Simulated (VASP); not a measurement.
# Cr3Fe (I4/mmm) in VASP: reference runs

Aim: a first look at Cr3Fe with PBE, on the cell as given.

Everything below comes from runs of VASP 6.6.1. Logs are shortened: lines on timing, memory, paths and dates and some standing lists are left out, and cuts for length are marked.

**1. The structure**

Symmetry: I4/mmm, No. 139, tetragonal system. Conventional cell: a = 3.386 Å, b = 3.386 Å, c = 8.072 Å, α = 90.00°, β = 90.00°, γ = 90.00°. Fe (site symmetry 4/mmm) is surrounded by 12 Cr at 2.39 to 2.63 Å. Cr (site symmetry -4m2) has 8 Cr at 2.39 to 2.63 Å and 4 Fe at 2.63 Å as nearest neighbours. Around Cr (site symmetry 4/mmm) lie 4 Fe at 2.39 Å and 8 Cr at 2.63 Å.

The cell comes from a database or a generator and needn't be the stable form of this composition.

**2. Single point, PBE, collinear spin, ferromagnetic start**

INCAR

```
SYSTEM = Cr3Fe
  PREC = Accurate
  ENCUT = 520
  EDIFF = 1E-7
  ISMEAR = -1
  SIGMA = 0.05
  LREAL = .False.
  LASPH = .True.
  NELM = 120
  ALGO = Normal
  ISIF = 2
  LWAVE = .False.
  LCHARG = .False.
  ISPIN = 2
  MAGMOM = 3 3 3 3
  LORBIT = 11
  LMAXMIX = 4
  GGA = PE
  NBANDS = 34
```

KPOINTS

```
regular mesh
0
Gamma
  11 11 11
  0 0 0
```

POSCAR

```
Cr3Fe
1.0
   -1.6930671500      1.6930671500      4.0360574600
    1.6930671500     -1.6930671500      4.0360574600
    1.6930671500      1.6930671500     -4.0360574600
Fe Cr
1 3
Direct
    0.0000000000      0.0000000000      0.0000000000
    0.2500000000      0.7500000000      0.5000000000
    0.7500000000      0.2500000000      0.5000000000
    0.5000000000      0.5000000000      0.0000000000
```

Potentials or basis: VASP PAW PBE potentials, release 64 (Fe, Cr_pv).

Started as:

```
> cat potpaw_PBE.64/Fe/POTCAR potpaw_PBE.64/Cr_pv/POTCAR > POTCAR
> mpirun -np 1 vasp_std > vasp.out
```

OUTCAR:

```text
SYSTEM = Cr3Fe
   PREC = Accurate
   ENCUT = 520
   EDIFF = 1E-7
   ISMEAR = -1
   LREAL = .False.
   LASPH = .True.
   NELM = 120
   ISIF = 2
   ISPIN = 2
   LORBIT = 11
   GGA = PE

 ion  position               nearest neighbor table
   1  0.000  0.000  0.000-   4 2.39   4 2.39   4 2.39   4 2.39   3 2.63   2 2.63   3 2.63   2 2.63
                             3 2.63   3 2.63   2 2.63   2 2.63
   2  0.250  0.750  0.500-   3 2.39   3 2.39   3 2.39   3 2.39   4 2.63   1 2.63   4 2.63   4 2.63
                             1 2.63   1 2.63   4 2.63   1 2.63
   3  0.750  0.250  0.500-   2 2.39   2 2.39   2 2.39   2 2.39   4 2.63   1 2.63   4 2.63   1 2.63
                             4 2.63   4 2.63   1 2.63   1 2.63
   4  0.500  0.500  0.000-   1 2.39   1 2.39   1 2.39   1 2.39   3 2.63   2 2.63   3 2.63   3 2.63
                             2 2.63   2 2.63   3 2.63   2 2.63

  LATTYP: Found a body centered tetragonal cell.
 ALAT       =     3.3861343000
 C/A-ratio  =     2.3838732327

  Lattice vectors:

 A1 = (  -1.6930671500,   1.6930671500,   4.0360574600)
 A2 = (   1.6930671500,  -1.6930671500,   4.0360574600)
 A3 = (   1.6930671500,   1.6930671500,  -4.0360574600)

Analysis of symmetry for initial positions (statically):
=====================================================================
 Subroutine PRICEL returns:
 Original cell was already a primitive cell.

 Routine SETGRP: Setting up the symmetry group for a
 body centered tetragonal supercell.

 Subroutine GETGRP returns: Found 16 space group operations
 (whereof 16 operations were pure point group operations)
 out of a pool of 16 trial point group operations.

The static configuration has the point symmetry D_4h.

Analysis of symmetry for dynamics (positions and initial velocities):
=====================================================================
 Subroutine PRICEL returns:
 Original cell was already a primitive cell.

 Routine SETGRP: Setting up the symmetry group for a
 body centered tetragonal supercell.

 Subroutine GETGRP returns: Found 16 space group operations
 (whereof 16 operations were pure point group operations)
 out of a pool of 16 trial point group operations.

The dynamic configuration has the point symmetry D_4h.

Analysis of structural, dynamic, and magnetic symmetry:
=====================================================================
 Subroutine PRICEL returns:
 Original cell was already a primitive cell.

 Routine SETGRP: Setting up the symmetry group for a
 body centered tetragonal supercell.

 Subroutine GETGRP returns: Found 16 space group operations
 (whereof 16 operations were pure point group operations)
 out of a pool of 16 trial point group operations.

The overall configuration has the point symmetry D_4h.

 Subroutine INISYM returns: Found 16 space group operations
 (whereof 16 operations are pure point group operations),
 and found     1 'primitive' translations

----------------------------------------------------------------------------------------

                                     Primitive cell

  volume of cell :      46.2771

  direct lattice vectors                    reciprocal lattice vectors
    -1.693067150  1.693067150  4.036057460     0.000000000  0.295322014  0.123883271
     1.693067150 -1.693067150  4.036057460     0.295322014  0.000000000  0.123883271
     1.693067150  1.693067150 -4.036057460     0.295322014  0.295322014  0.000000000

  length of vectors
     4.692836303  4.692836303  4.692836303     0.320253269  0.320253269  0.417648397

  position of ions in fractional coordinates (direct lattice)
     0.000000000  0.000000000  0.000000000
     0.250000000  0.750000000  0.500000000
     0.750000000  0.250000000  0.500000000
     0.500000000  0.500000000  0.000000000

  ion indices of the primitive-cell ions
   primitive index   ion index
                 1           1
                 2           2
                 3           3
                 4           4

----------------------------------------------------------------------------------------

 KPOINTS: regular mesh

Automatic generation of k-mesh.
 Grid dimensions read from file:
 generate k-points for:   11   11   11

 Generating k-lattice:

  Cartesian coordinates                     Fractional coordinates (reciprocal lattice)
     0.000000000  0.026847456  0.011262116     0.090909091  0.000000000 -0.000000000
     0.026847456  0.000000000  0.011262116     0.000000000  0.090909091 -0.000000000
     0.026847456  0.026847456  0.000000000     0.000000000  0.000000000  0.090909091

  Length of vectors
     0.029113934  0.029113934  0.037968036

  Shift w.r.t. Gamma in fractional coordinates (k-lattice)
     0.000000000  0.000000000  0.000000000

 Subroutine IBZKPT returns following result:
 ===========================================

 Found    126 irreducible k-points:

 Following reciprocal coordinates:
            Coordinates               Weight
  0.000000  0.000000  0.000000      1.000000
  0.090909  0.000000 -0.000000      8.000000
  0.181818  0.000000 -0.000000      8.000000
  0.272727  0.000000 -0.000000      8.000000
  0.363636  0.000000 -0.000000      8.000000
  0.454545  0.000000 -0.000000      8.000000
[... 16 lines left out ...]
 -0.272727  0.181818  0.000000     16.000000
 -0.181818  0.181818  0.000000      4.000000
 [... further k-points ...]
   k-points           NKPTS =    126   k-points in BZ     NKDIM =    126   number of bands    NBANDS=     34
   number of dos      NEDOS =    301   number of ions     NIONS =      4
   total plane-waves  NPLWV =  46656
   dimension x,y,z NGX =    36 NGY =   36 NGZ =   36
   dimension x,y,z NGXF=    72 NGYF=   72 NGZF=   72
   ions per type =               1   3
   NGX,Y,Z   is equivalent  to a cutoff of  12.75, 12.75, 12.75 a.u.
   NGXF,Y,Z  is equivalent  to a cutoff of  25.51, 25.51, 25.51 a.u.
 SYSTEM =  Cr3Fe
   PREC   = accura    normal or accurate (medium, high low for compatibility)
   ISTART =      0    job   : 0-new  1-cont  2-samecut
   ICHARG =      2    charge: 1-file 2-atom 10-const
   ISPIN  =      2    spin polarized calculation?
   LNONCOLLINEAR =      F non collinear calculations
   LSORBIT =      F    spin-orbit coupling
   LASPH  =      T    aspherical Exc in radial PAW
   ENCUT  =  520.0 eV  38.22 Ry    6.18 a.u.   8.73  8.73  8.73*2*pi/ulx,y,z
   NELM   =    120;   NELMIN=  2; NELMDL= -5     # of ELM steps
   EDIFF  = 0.1E-06   stopping-criterion for ELM
   LREAL  =      F    real-space projection
   EDIFFG = 0.1E-05   stopping-criterion for IOM
   NSW    =      0    number of steps for IOM
   IBRION =     -1    ionic relax: 0-MD 1-quasi-New 2-CG
   NFREE  =      0    steps in history (QN), initial steepest desc. (CG)
   ISIF   =      2    stress and relaxation
   ISYM   =      2    0-nonsym 1-usesym 2-fastsym
   POTIM  = 0.5000    time-step for ionic-motion
   TEBEG  =    0.0;   TEEND  =   0.0 temperature during run
   PSTRESS=    0.0 pullay stress
   NELECT =      44.0000    total number of electrons
   NUPDOWN=      -1.0000    fix difference up-down
   EMIN   =  10.00;   EMAX   =-10.00  energy-range for DOS
   EFERMI =   0.00;   METHOD = LEGACY
   ISMEAR =    -1;   SIGMA  =   0.05  broadening in eV -4-tet -1-fermi 0-gaus
   EFERMI_NEDOS =   21; number of points for ismear=-14 and -15
   IALGO  =     38    algorithm
   IMIX   =      4    mixing-type and parameters
     AMIX     =   0.40;   BMIX     =  1.00
     AMIX_MAG =   1.60;   BMIX_MAG =  1.00
  volume/ion in A,a.u.               =      11.57        78.07
  Fermi-wavevector in a.u.,A,eV,Ry     =   1.609795  3.042071 35.258667  2.591439
  Thomas-Fermi vector in A             =   2.705448
   LORBIT       =     11    0 simple, 1 ext, 2 COOP (PROOUT), +10 PAW based schemes
   GGA     = PE    functional components
   LHFCALC =     F    Hartree Fock is set to
   AEXX    =    0.0000 exact exchange contribution
   IVDW    =     0    specifies the selected vdW correction
   LEPSILON=     F    determine dielectric tensor
   LRPA    =     F    only Hartree local field effects (RPA)
 spin polarized calculation
  energy-cutoff  :      520.00
  volume of cell :       46.28
 maximum number of plane-waves:      1259
   NGX = 17   NGY = 17   NGZ = 17

 number of electron      44.0000005 magnetization       0.0066485

 number of electron      44.0000005 magnetization      -0.0017256

 Free energy of the ion-electron system (eV)
  ---------------------------------------------------
  ext. energy  EPLUGINS =         0.00000000
  ---------------------------------------------------
  free energy    TOTEN  =       -35.71395121 eV

  energy without entropy =      -35.65338311  energy(sigma->0) =      -35.68366716

 E-fermi :   9.5779     XC(G=0): -13.5049

 val. band max:        9.5777166558   @ k =   0.4545   0.3636  -0.0000
 cond. band min:       9.5783523964   @ k =   0.3636   0.2727   0.1818
 fundamental gap:      0.0006357406
 Fermi energy:         9.5778963674

 spin component 1

 k-point     1 :       0.0000    0.0000    0.0000
  band No.  band energies     occupation
      1     -33.7343      1.00000
      2     -33.7290      1.00000
      3     -33.7290      1.00000
      4     -33.5741      1.00000
      5     -33.5741      1.00000
      6     -33.2890      1.00000
[... 26 lines left out ...]
     33      16.8687      0.00000
     34      16.8693      0.00000

 k-point     2 :       0.0909    0.0000   -0.0000
  band No.  band energies     occupation
      1     -33.7479      1.00000
      2     -33.7168      1.00000
      3     -33.6971      1.00000
      4     -33.5784      1.00000
      5     -33.5730      1.00000
      6     -33.2881      1.00000
[... 26 lines left out ...]
     33      16.8684      0.00000
     34      16.8689      0.00000
[... 775 lines left out ...]
     33      15.5819      0.00000
     34      16.6497      0.00000

 k-point    24 :      -0.1818    0.1818    0.0000
  band No.  band energies     occupation
      1     -33.8109      1.00000
      2     -33.6402      1.00000
      3     -33.6114      1.00000
      4     -33.5866      1.00000
      5     -33.5083      1.00000
      6     -33.2822      1.00000
[... 26 lines left out ...]
     33      16.6219      0.00000
     34      16.6453      0.00000

 [... further k-points ...]

 spin component 2

 k-point     1 :       0.0000    0.0000    0.0000
  band No.  band energies     occupation
      1     -33.7353      1.00000
      2     -33.7293      1.00000
      3     -33.7293      1.00000
      4     -33.5759      1.00000
      5     -33.5759      1.00000
      6     -33.2892      1.00000
[... 26 lines left out ...]
     33      16.8683      0.00000
     34      16.8688      0.00000

 k-point     2 :       0.0909    0.0000   -0.0000
  band No.  band energies     occupation
      1     -33.7486      1.00000
      2     -33.7171      1.00000
      3     -33.6977      1.00000
      4     -33.5801      1.00000
      5     -33.5748      1.00000
      6     -33.2883      1.00000
[... 26 lines left out ...]
     33      16.8680      0.00000
     34      16.8685      0.00000
[... 775 lines left out ...]
     33      15.5814      0.00000
     34      16.7102      0.00000

 k-point    24 :      -0.1818    0.1818    0.0000
  band No.  band energies     occupation
      1     -33.8115      1.00000
      2     -33.6410      1.00000
      3     -33.6131      1.00000
      4     -33.5884      1.00000
      5     -33.5086      1.00000
      6     -33.2826      1.00000
[... 26 lines left out ...]
     33      16.6215      0.00000
     34      16.6688      0.00000

 [... further k-points ...]

------------------------ aborting loop because EDIFF is reached ----------------------------------------

  FORCE on cell =-STRESS in cart. coord.  units (eV):
  Direction    XX          YY          ZZ          XY          YZ          ZX
  --------------------------------------------------------------------------------------
  -------------------------------------------------------------------------------------
  Total       -0.2005192     -0.2005192     -2.2738241      0.0000000      0.0000000      0.0000000
  in kB       -6.9422584     -6.9422584    -78.7230209      0.0000000      0.0000000      0.0000000
  external PRESSURE =     -30.8691792 kB  Pullay stress =       0.0000000 kB

 VOLUME and BASIS-vectors are now :
 -----------------------------------------------------------------------------
  energy-cutoff  :      520.00
  volume of cell :       46.28
      direct lattice vectors                 reciprocal lattice vectors
    -1.693067150  1.693067150  4.036057460     0.000000000  0.295322014  0.123883271
     1.693067150 -1.693067150  4.036057460     0.295322014  0.000000000  0.123883271
     1.693067150  1.693067150 -4.036057460     0.295322014  0.295322014  0.000000000

 POSITION                                       TOTAL-FORCE (eV/Angst)
 -----------------------------------------------------------------------------------
      0.00000      0.00000      0.00000         0.000000     -0.000000      0.000000
      1.69307      0.00000      2.01803         0.000000     -0.000000     -0.000000
      0.00000      1.69307      2.01803        -0.000000      0.000000      0.000000
      0.00000      0.00000      4.03606         0.000000     -0.000000      0.000000
 -----------------------------------------------------------------------------------
    total drift:                               -0.000000      0.000000      0.000000

  FREE ENERGIE OF THE ION-ELECTRON SYSTEM (eV)
  ---------------------------------------------------
  free  energy   TOTEN  =       -35.7139512065 eV

  energy  without entropy=      -35.6533831055  energy(sigma->0) =      -35.68366716

 total charge

# of ion       s       p       d       tot
------------------------------------------
    1        0.533   0.595   6.323   7.452
    2        0.433   6.376   4.217  11.026
    3        0.433   6.376   4.217  11.026
    4        0.430   6.385   4.156  10.970
--------------------------------------------------
tot          1.830  19.731  18.913  40.475

 magnetization (x)

# of ion       s       p       d       tot
------------------------------------------
    1        0.000   0.000   0.000   0.000
    2        0.000   0.000  -0.000  -0.000
    3        0.000   0.000  -0.000  -0.000
    4       -0.000  -0.000  -0.002  -0.002
--------------------------------------------------
tot          0.000   0.000  -0.002  -0.002
```

Run time: 17 min. Hardware: 1 thread of AMD EPYC 9R45 (Zen 5), shared host; peak memory 0.42 GiB.

What came out:

| Property | Result |
| --- | --- |
| Free energy | -35.7140 eV |
| Pressure | -3.1 GPa |
| Band gap on the k mesh | none (metal or under the smearing width) |
| Net moment | 0.00 μB per cell |
| Valence electrons inside the program's atomic spheres | Fe 7.45; Cr 11.03, 10.97 |

Caveat: the starting moments collapsed, and a magnetic state may lie lower.
